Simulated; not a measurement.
Here is a calculation.

Contents of input.yaml:

```yaml
crystal:
  lattice:
    - [4.0, 0.0, 0.0]
    - [0.0, 4.0, 0.0]
    - [0.0, 0.0, 4.0]
  atoms:
    - { symbol: Pt, position: [0.5, 0.5, 0.0] }
    - { symbol: Pt, position: [0.5, 0.0, 0.5] }
    - { symbol: Pt, position: [0.0, 0.5, 0.5] }
    - { symbol: Sn, position: [0.0, 0.0, 0.0] }
hamiltonian:
  xc: pbesol
  pseudopotentials: { kind: paw }
kpoints:
  mp_grid: { grid: [7, 7, 7] }
scf:
  occupations: { method: fermi_dirac, width: 0.05 }
output:
  forces: true
  stress: true
  eigenvalues: true
  write_density: true
  write_potential: true
  elf: true
  volumetric_format: npy
relax:
  f_tol: 0.01
  max_steps: 40
  cell: { stress_tol: 0.05, p_target: 10.0 }
```

Potentials or basis: built-in PAW.

The run is started by

```sh
$ dft run input.yaml --threads 2 --pin off --max-ram 5632MiB --backend cpu --events-out ev --progress --plain --runs-dir out
```

(1) Estimate the relaxed cell.

(2) What does it give for the relaxed volume?

Results:

(1) a = 3.954 Å, b = 3.954 Å, c = 3.954 Å, α = 90.00°, β = 90.00°, γ = 90.00°.

(2) 15.45 Å³/atom.

Caveat: the PAW data sets come from PBE, with cores solved anew for the run's functional, which leaves a small shift of forces and pressure.

Time and hardware: the PBEsol cell relaxation behind this (4 atoms in its input) took 5.7 s of wall time on 2 threads of Intel Xeon 6975P-C (Granite Rapids), with a peak memory of 0.41 GiB. The host was shared with other jobs. The program was a development build.
